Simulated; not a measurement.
# TiRu (Pm-3m): further runs

One crystal, TiRu, is run at these levels: LDA; tasks: band structure, single point, equation of state.

Program: an electronic-structure code. These are calculated values, not measurements. Logs are shortened: lines on timing, memory, paths and dates and some standing lists are left out, and cuts for length are marked.

### 1 The crystal as given

Symmetry: Pm-3m, No. 221, cubic system. Conventional cell: a = 3.067 Å, b = 3.067 Å, c = 3.067 Å, α = 90.00°, β = 90.00°, γ = 90.00°. Ru (site symmetry m-3m) is surrounded by 8 Ti at 2.66 Å. Around Ti (site symmetry m-3m) lie 8 Ru at 2.66 Å.

### 2 Band structure, LDA

input.yaml

```yaml
crystal:
  lattice:
    - [3.067, 0.0, 0.0]
    - [0.0, 3.067, 0.0]
    - [0.0, 0.0, 3.067]
  atoms:
    - { symbol: Ru, position: [0.0, 0.0, 0.0] }
    - { symbol: Ti, position: [0.5, 0.5, 0.5] }
kpoints:
  mp_grid: { grid: [9, 9, 9] }
  band_path:
    path:
      - [0.0, 0.0, 0.0]
      - [0.0, 0.5, 0.0]
      - [0.5, 0.5, 0.0]
      - [0.0, 0.0, 0.0]
      - [0.5, 0.5, 0.5]
      - [0.0, 0.5, 0.0]
    npoints: 12
scf:
  occupations: { method: fermi_dirac, width: 0.05 }
hamiltonian:
  xc: lda
  pseudopotentials: { kind: all_electron, lapw: { basis_error: 0.001 } }
output:
  forces: true
  stress: true
  eigenvalues: true
```

Potentials or basis: all-electron LAPW, scalar-relativistic.

Command:

```console
$ dft run input.yaml --threads 1 --pin off --max-ram 3072MiB --backend cpu --events-out ev --progress --plain --runs-dir out
```

The log of the run:

```text
Warning: RAYON_NUM_THREADS=1 ignored (pool sized by the plan → 1); use --threads N
LAPW: plane waves up to 8.404 Å⁻¹, error target 1.0e-3 eV per atom; small_component_spin mean_spin; Ti in spheres of 1.305 Å, 12 of its electrons in bands, Dirac shells []; Ru in spheres of 1.351 Å, 26 of its electrons in bands, Dirac shells [] (how accurate: hamiltonian.pseudopotentials.lapw.basis_error, Limitations)
Engine: dft, aarch64-unknown-linux-gnu
Pseudopotentials: kind: all_electron
Pseudopotential: Ru, LAPW, valence charge 26, lapw/all_electron/scalar/gaussian/Ru, Koelling and Harmon's equation, gaussian nucleus
Pseudopotential: Ti, LAPW, valence charge 12, lapw/all_electron/scalar/gaussian/Ti, Koelling and Harmon's equation, gaussian nucleus
Functional definition: SPW92
  exchange = slater_x
  correlation = pw_c
Crystal: 2 atoms, lattice volume = 28.850 Å³
Basis set: ecut = 269.1187555835267 eV, 257 PW (Γ), exchange–correlation at level 2
Bands: 23, of which v1, the nominal top of the filled ones, is band 19 counted from 1 (18 counted from 0)
Symmetry: 48 space group operations
Space group: Pm-3m (ITA 221), of the structure as read, at distance tolerance 3.1e-5 Å
k-points: 35 of 729
Non-local potential: Ru, projectors of the file, none
Non-local potential: Ti, projectors of the file, none
Initial density: superposition of atomic densities (chi_scale 0.1, normalization cell, long waves kept (reshape's long-wave potential 0.00 eV rms))
Initial wavefunctions: plane waves of lowest kinetic energy (no species holds an atomic orbital)
Functional: x = slater, c = lda
iter 1 solved again at ethr=3.71e-3 eV; its pass at ethr=1.00e-1 eV (dr2=1.41e0 eV) is discarded
SCF iter   1: F=—  HF=-146361.753295 eV  |F-HF|=—  |Δ(HF+E_count)|=         —  Δρ=6.44e-2  dr2=1.41e0  ethr=3.71e-3  ⟨swp⟩=2.0  Hψ=5497  notcnv=0
preconditioner: auto → none  [metal: Δε(μ)=0.048 eV  Ē_g=4.650 eV  σ=0.050 eV  W_gap=0.23  n_scr=6 (ndim 8)  ℏωp=23.9 eV  f_vac=0.000  D(μ)=0.61/eV (n_scr^D=0)  sad-step TF]
SCF iter   2: F=—  HF=-146362.601995 eV  |F-HF|=—  |Δ(HF+E_count)|=   8.49e-1  Δρ=1.04e-1  dr2=5.49e0  ethr=3.71e-3  ⟨swp⟩=2.7  Hψ=2458  notcnv=0  recentre
SCF iter   3: F=—  HF=-146360.704988 eV  |F-HF|=—  |Δ(HF+E_count)|=    1.90e0  Δρ=3.31e-2  dr2=4.15e-1  ethr=3.71e-3  ⟨swp⟩=2.3  Hψ=2427  notcnv=0
iter 4 solved again at ethr=6.38e-5 eV; its pass at ethr=1.09e-3 eV (dr2=2.42e-2 eV) is discarded
SCF iter   4: F=—  HF=-146360.502449 eV  |F-HF|=—  |Δ(HF+E_count)|=   2.03e-1  Δρ=8.36e-3  dr2=2.43e-2  ethr=6.38e-5  ⟨swp⟩=2.0  Hψ=4235  notcnv=0
SCF iter   5: F=—  HF=-146360.496916 eV  |F-HF|=—  |Δ(HF+E_count)|=         —  Δρ=5.32e-3  dr2=1.48e-2  ethr=6.38e-5  ⟨swp⟩=2.1  Hψ=2580  notcnv=0
the basis was enlarged: its passes take 496.0 KiB over the memory plan, 1 of 1 planned eigensolver slots
SCF iter   6: F=—  HF=-146360.492338 eV  |F-HF|=—  |Δ(HF+E_count)|=   4.58e-3  Δρ=1.90e-3  dr2=1.87e-3  ethr=3.90e-5  ⟨swp⟩=2.0  Hψ=2449  notcnv=0
SCF iter   7: F=—  HF=-146360.491692 eV  |F-HF|=—  |Δ(HF+E_count)|=   6.46e-4  Δρ=1.80e-4  dr2=1.42e-5  ethr=4.91e-6  ⟨swp⟩=2.0  Hψ=2455  notcnv=0
SCF iter   8: F=—  HF=-146360.491683 eV  |F-HF|=—  |Δ(HF+E_count)|=   9.26e-6  Δρ=1.59e-5  dr2=3.64e-8  ethr=3.73e-8  ⟨swp⟩=2.1  Hψ=2459  notcnv=0
SCF iter   9: F=-146360.491683 eV  HF=-146360.491683 eV  |F-HF|=5.53e-8  |Δ(HF+E_count)|=   3.13e-8  Δρ=7.85e-6  dr2=2.91e-8  ethr=9.57e-11  ⟨swp⟩=2.7  Hψ=2533  notcnv=0
SCF 1 converged in 9 iterations: F = -146360.491683 eV  dr2 = 2.91e-8
NSCF: frozen V_eff on 61 k-points
SCF converged after 9 iterations
Free energy (F): -146360.491683 eV
Harris-Foulkes:  -146360.491683 eV  (|F-HF|=5.53e-8)
Internal energy: -146360.488642 eV  (E = F + TS)
E sigma→0 (E₀):  -146360.490162 eV
Entropy (-TS):   -0.003041 eV (-1.520 meV/atom)
Fermi energy:    20.233484 eV
--- Per-component energies (eV) ---
  E_band       = -2671.456828
  E_kinetic    = 151441.969620
  E_xc         = -4617.885584
  E_electrostatic = -293184.572679  (all electrons and nuclei)
  E_smearing   = -0.003041  (= −TS)
  E_closure    = 0.000000  (closes the sum)
  E_atoms      = -146340.761442  (free atoms, spherical and without spin; not in F)
  Σ components = -146360.491683   (vs F -146360.491683, Δ=0.00e0)
  Basis errors (estimates in eV, not in F): energy 2.0e-4 per atom: plane waves 1.7e-4 (8.8e-5 summed), levels above the bands 5.4e-21, relativity 5.1e-9, radial functions 3.0e-5, core shells 7.8e-7; eigenvalues (radial functions only) 2.1e-6; not estimated: angular momenta, meshes, grids; target (lapw.basis_error) 1.0e-3; muffin-tin radii Ti 1.305 Å, Ru 1.351 Å
--- Forces (eV/Å), atoms counted from 1 ---
  atom   1  Ru    -0.00000000    -0.00000000     0.00000000
  atom   2  Ti    -0.00000000     0.00000000     0.00000000
  max |Σ_I F_I| component: 4.86e-30 eV/Å
--- Stress (GPa, compression-positive) ---
      -10.005320       0.000000       0.000000
        0.000000     -10.005320       0.000000
        0.000000       0.000000     -10.005320
  P = ⅓ Tr σ = -10.0053 GPa (-100.053 kbar)
--- Band table (eV; the first three rows and the last of 35) ---
  k-point 0: bands = ["-249.3512", "-249.3512", "-249.2979", "-249.2979", "-249.2979", "-52.2086", "-36.2606", "-22.2188", "-22.2188", "-22.2188", "-12.7022", "-12.7022", "-12.7022", "13.0916", "15.3303", "15.3303", "18.7978", "18.7978", "18.7978", "21.7726", "21.7726", "23.5288", "23.5288"]
  k-point 1: bands = ["-249.3512", "-249.3512", "-249.2979", "-249.2979", "-249.2979", "-52.2073", "-36.2586", "-22.2348", "-22.2163", "-22.2163", "-12.7330", "-12.7026", "-12.7026", "13.3471", "15.4519", "15.5182", "18.7596", "18.7596", "18.8819", "21.5423", "21.8552", "23.0953", "23.0953"]
  k-point 2: bands = ["-249.3512", "-249.3512", "-249.2979", "-249.2979", "-249.2979", "-52.2038", "-36.2535", "-22.2753", "-22.2102", "-22.2102", "-12.8102", "-12.7036", "-12.7036", "14.0583", "15.8014", "16.0184", "18.6746", "18.6746", "19.1179", "20.9247", "22.0609", "22.2246", "22.2246"]
  k-point 34: bands = ["-249.3512", "-249.3512", "-249.2979", "-249.2979", "-249.2979", "-52.1759", "-36.1957", "-22.3334", "-22.3320", "-22.3320", "-12.9064", "-12.9064", "-12.9024", "16.7444", "16.8860", "16.8860", "18.7452", "18.7452", "18.7807", "20.9466", "20.9466", "23.0826", "23.0826"]
```

Wall time 14 s (1 thread of Arm Neoverse V1, shared host); peak memory 0.3 GiB.

What came out:

```
Free energy             : -146360.4917 eV
Pressure                : -10.0 GPa
Band gap along the path : none (metal or under the smearing width)
```

Levels at the corners of the path, in eV from the Fermi level:
```tsv
point	band 15	band 16	band 17	band 18	band 19	band 20	band 21	band 22	band 23
Γ	-4.90	-4.90	-1.44	-1.44	-1.44	1.54	1.54	3.30	3.30
X	-3.35	-3.07	-1.66	-1.66	-0.90	-0.47	0.68	0.68	1.91
M	-4.74	-3.03	-3.03	0.53	0.96	1.40	1.40	1.90	2.84
Γ	-4.90	-4.90	-1.44	-1.44	-1.44	1.54	1.54	3.30	3.30
R	-3.36	-3.36	-1.39	-1.39	-1.39	0.61	0.61	2.92	2.92
X	-3.35	-3.07	-1.66	-1.66	-0.90	-0.47	0.68	0.68	1.91
```

### 3 Single point, LDA, 13.56 Å³/atom (volume scaled by 0.94)

input.yaml

```yaml
crystal:
  lattice:
    - [3.0043905954, 0.0, 0.0]
    - [0.0, 3.0043905954, 0.0]
    - [0.0, 0.0, 3.0043905954]
  atoms:
    - { symbol: Ru, position: [0.0, 0.0, 0.0] }
    - { symbol: Ti, position: [0.5, 0.5, 0.5] }
kpoints:
  mp_grid: { grid: [9, 9, 9] }
scf:
  occupations: { method: fermi_dirac, width: 0.05 }
hamiltonian:
  xc: lda
  pseudopotentials: { kind: all_electron, lapw: { basis_error: 0.001 } }
output:
  forces: true
  stress: true
  eigenvalues: true
```

Potentials or basis: all-electron LAPW, scalar-relativistic.

Command:

```console
$ dft run input.yaml --threads 1 --pin off --max-ram 3072MiB --backend cpu --events-out ev --progress --plain --runs-dir out
```

It took 11 s on 1 thread of Arm Neoverse V1, shared host; peak memory 0.29 GiB.

The run converged. Its results:

```
Free energy            : -146360.5249 eV
Pressure               : 4.7 GPa
Band gap on the k mesh : none (metal or under the smearing width)
```

### 4 Single point, LDA, 13.85 Å³/atom (volume scaled by 0.96)

Changes to input.yaml since step 3:

```diff
@@ -2,5 +2,5 @@
   lattice:
-    - [3.0043905954, 0.0, 0.0]
-    - [0.0, 3.0043905954, 0.0]
-    - [0.0, 0.0, 3.0043905954]
+    - [3.0255489728, 0.0, 0.0]
+    - [0.0, 3.0255489728, 0.0]
+    - [0.0, 0.0, 3.0255489728]
   atoms:
```

Command:

```console
$ dft run input.yaml --threads 1 --pin off --max-ram 3072MiB --backend cpu --events-out ev --progress --plain --runs-dir out
```

Wall time 9.2 s (1 thread of Arm Neoverse V1, shared host); peak memory 0.29 GiB.

The run converged. Its results:

| Property | Result |
| --- | --- |
| Free energy | -146360.5317 eV |
| Pressure | -0.8 GPa |
| Band gap on the k mesh | none (metal or under the smearing width) |

### 5 Single point, LDA, 14.14 Å³/atom (volume scaled by 0.98)

Changes to input.yaml since step 4:

```diff
@@ -2,5 +2,5 @@
   lattice:
-    - [3.0255489728, 0.0, 0.0]
-    - [0.0, 3.0255489728, 0.0]
-    - [0.0, 0.0, 3.0255489728]
+    - [3.0464154872, 0.0, 0.0]
+    - [0.0, 3.0464154872, 0.0]
+    - [0.0, 0.0, 3.0464154872]
   atoms:
```

Command:

```console
$ dft run input.yaml --threads 1 --pin off --max-ram 3072MiB --backend cpu --events-out ev --progress --plain --runs-dir out
```

Run time: 9.6 s. Hardware: 1 thread of Arm Neoverse V1, shared host; peak memory 0.29 GiB.

Results (log left out):

- Free energy: -146360.5200 eV
- Pressure: -5.6 GPa
- Band gap on the k mesh: none (metal or under the smearing width)

### 6 Single point, LDA, 14.42 Å³/atom

Changes to input.yaml since step 5:

```diff
@@ -2,5 +2,5 @@
   lattice:
-    - [3.0464154872, 0.0, 0.0]
-    - [0.0, 3.0464154872, 0.0]
-    - [0.0, 0.0, 3.0464154872]
+    - [3.067, 0.0, 0.0]
+    - [0.0, 3.067, 0.0]
+    - [0.0, 0.0, 3.067]
   atoms:
```

Potentials or basis: all-electron LAPW, scalar-relativistic.

Command:

```console
$ dft run input.yaml --threads 1 --pin off --max-ram 3072MiB --backend cpu --events-out ev --progress --plain --runs-dir out
```

It took 9.7 s on 1 thread of Arm Neoverse V1, shared host; peak memory 0.3 GiB.

It converged, with:

```yaml
Free_energy: -146360.4917 eV
Pressure: -10.0 GPa
Band_gap_on_the_k_mesh: none (metal or under the smearing width)
```

### 7 Single point, LDA, 14.71 Å³/atom (volume scaled by 1.02)

Changes to input.yaml since step 6:

```diff
@@ -2,5 +2,5 @@
   lattice:
-    - [3.067, 0.0, 0.0]
-    - [0.0, 3.067, 0.0]
-    - [0.0, 0.0, 3.067]
+    - [3.0873118502, 0.0, 0.0]
+    - [0.0, 3.0873118502, 0.0]
+    - [0.0, 0.0, 3.0873118502]
   atoms:
```

Command:

```console
$ dft run input.yaml --threads 1 --pin off --max-ram 3072MiB --backend cpu --events-out ev --progress --plain --runs-dir out
```

It took 9.7 s on 1 thread of Arm Neoverse V1, shared host; peak memory 0.3 GiB.

It converged, with:

- Free energy: -146360.4485 eV
- Pressure: -13.9 GPa
- Band gap on the k mesh: none (metal or under the smearing width)

### 8 Single point, LDA, 15.00 Å³/atom (volume scaled by 1.04)

Changes to input.yaml since step 7:

```diff
@@ -2,5 +2,5 @@
   lattice:
-    - [3.0873118502, 0.0, 0.0]
-    - [0.0, 3.0873118502, 0.0]
-    - [0.0, 0.0, 3.0873118502]
+    - [3.1073598915, 0.0, 0.0]
+    - [0.0, 3.1073598915, 0.0]
+    - [0.0, 0.0, 3.1073598915]
   atoms:
```

Command:

```console
$ dft run input.yaml --threads 1 --pin off --max-ram 3072MiB --backend cpu --events-out ev --progress --plain --runs-dir out
```

Wall time 9.7 s (1 thread of Arm Neoverse V1, shared host); peak memory 0.29 GiB.

It converged, with:

```yaml
Free_energy: -146360.3920 eV
Pressure: -17.4 GPa
Band_gap_on_the_k_mesh: none (metal or under the smearing width)
```

### 9 Single point, LDA, 15.29 Å³/atom (volume scaled by 1.06)

Changes to input.yaml since step 8:

```diff
@@ -2,5 +2,5 @@
   lattice:
-    - [3.1073598915, 0.0, 0.0]
-    - [0.0, 3.1073598915, 0.0]
-    - [0.0, 0.0, 3.1073598915]
+    - [3.1271525264, 0.0, 0.0]
+    - [0.0, 3.1271525264, 0.0]
+    - [0.0, 0.0, 3.1271525264]
   atoms:
```

Potentials or basis: all-electron LAPW, scalar-relativistic.

Command:

```console
$ dft run input.yaml --threads 1 --pin off --max-ram 3072MiB --backend cpu --events-out ev --progress --plain --runs-dir out
```

Wall time 10 s (1 thread of Arm Neoverse V1, shared host); peak memory 0.29 GiB.

The run converged. Its results:

| Quantity | Value |
| --- | --- |
| Free energy | -146360.3236 eV |
| Pressure | -20.5 GPa |
| Band gap on the k mesh | none (metal or under the smearing width) |

### 10 Equation of state, LDA

This step only gathers the single runs of the series.

Results:

```
Equilibrium volume                      : 13.81 Å³/atom
Bulk modulus                            : 251 GPa
Pressure derivative of the bulk modulus : 4.4
```

Energy against volume, from the lowest point:
| volume (Å³/atom) | energy (meV/atom) |
| --- | --- |
| 13.559 | 3.42 |
| 13.848 | 0.00 |
| 14.136 | 5.85 |
| 14.425 | 20.01 |
| 14.713 | 41.61 |
| 15.002 | 69.86 |
| 15.290 | 104.04 |
